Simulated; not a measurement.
**FeAs₂ (Pnnm): the band gap by level of theory**

All numbers come from a plane-wave code. Calculated for a static, non-magnetic cell.

The cell is FeAs₂ (Pnnm) from a database of computed structures; cell and atoms were relaxed with r2SCAN. The symmetry is Pnnm (No. 58, orthorhombic); a = 5.250 Å, b = 5.967 Å, c = 2.872 Å in the conventional setting, 15.00 Å³ an atom. Fe is surrounded by 6 As at 2.36 Å; As is surrounded by 3 Fe at 2.36 Å and 1 As at 2.49 Å.

```
Fe As
1.0
     5.25015    0.00000    0.00000
     0.00000    5.96657    0.00000
     0.00000    0.00000    2.87227
Fe As
2 4
Direct
  0.00000 0.00000 0.00000
  0.50000 0.50000 0.50000
  0.17867 0.36303 0.00000
  0.82133 0.63697 0.00000
  0.67867 0.13697 0.50000
  0.32133 0.86303 0.50000
```

Band edges at fixed r2SCAN geometry:
```json
{"level": "LDA", "k mesh": "6×4×8", "gap (eV)": "0.22", "kind": "indirect", "edges": "(0, 0.495, 0.182) → Γ–Z (0.56)", "least direct gap (eV)": "0.43", "rough cost": "24 core-seconds"}
{"level": "PBE", "k mesh": "6×4×8", "gap (eV)": "0.27", "kind": "indirect", "edges": "Y–T (0.40) → Γ–Z (0.60)", "least direct gap (eV)": "0.48", "rough cost": "30 core-seconds"}
{"level": "PBE+SOC", "k mesh": "6×4×8", "gap (eV)": "0.25", "kind": "indirect", "edges": "(0, 0.495, 0.182) → Γ–Z (0.56)", "least direct gap (eV)": "0.48", "rough cost": "4 core-minutes"}
{"level": "r2SCAN", "k mesh": "6×4×8", "gap (eV)": "0.51", "kind": "indirect", "edges": "(0, 0.495, 0.182) → Γ–Z (0.56)", "least direct gap (eV)": "0.69", "rough cost": "60 core-seconds"}
{"level": "HSE06", "k mesh": "4×4×6", "gap (eV)": "1.33", "kind": "indirect", "edges": "R → Γ–Z (0.56)", "least direct gap (eV)": "1.69", "rough cost": "14 core-minutes"}
{"level": "DDH-PBE0", "k mesh": "4×4×6", "gap (eV)": "0.47", "kind": "indirect", "edges": "R → Γ–Z (0.56)", "least direct gap (eV)": "0.71", "rough cost": "15 core-minutes"}
{"level": "PBE0", "k mesh": "4×4×6", "gap (eV)": "2.02", "kind": "indirect", "edges": "R → Γ–Z (0.56)", "least direct gap (eV)": "2.36", "rough cost": "13 core-minutes"}
{"level": "Hartree-Fock", "k mesh": "4×4×6", "gap (eV)": "5.99", "kind": "indirect", "edges": "Γ → Γ–Z (0.67)", "least direct gap (eV)": "7.88", "rough cost": "18 core-minutes"}
```
PBE, PBE+SOC: smearing of 0.02 eV; the others have fixed occupations.
Wave cutoffs: 420 eV, 500 eV (r2SCAN).
Points off the special ones are mesh points or PBE's searched band edges, reused at the other levels.
Costs come from shared machines and give only the order; PBE's includes the band path. The runs had 4 threads of Arm Neoverse V1, with other jobs on the host.

HSE06 gives an indirect gap of 1.33 eV, from R to Γ–Z (0.56 of the way from Γ); the least direct gap is 1.69 eV at k = (0, 1/4, 1/4). Spin-orbit coupling changes the PBE gap by -0.02 eV, to 0.25 eV.

r2SCAN covers 23 % of the step from PBE to HSE06, while HSE06 needs about 14 times r2SCAN's cost (on a coarser mesh). Spin-orbit coupling moves the least or the direct gap by up to 0.02 eV, so it can be left out where a tenth of an eV counts. Among these functionals the gap stays indirect.

Only the levels marked +SOC include spin-orbit coupling.

Coordinates of k points refer to the reciprocal vectors of the primitive cell of the runs.

The meshes of the hybrids are coarse, so their gaps aren't converged to the digits shown.
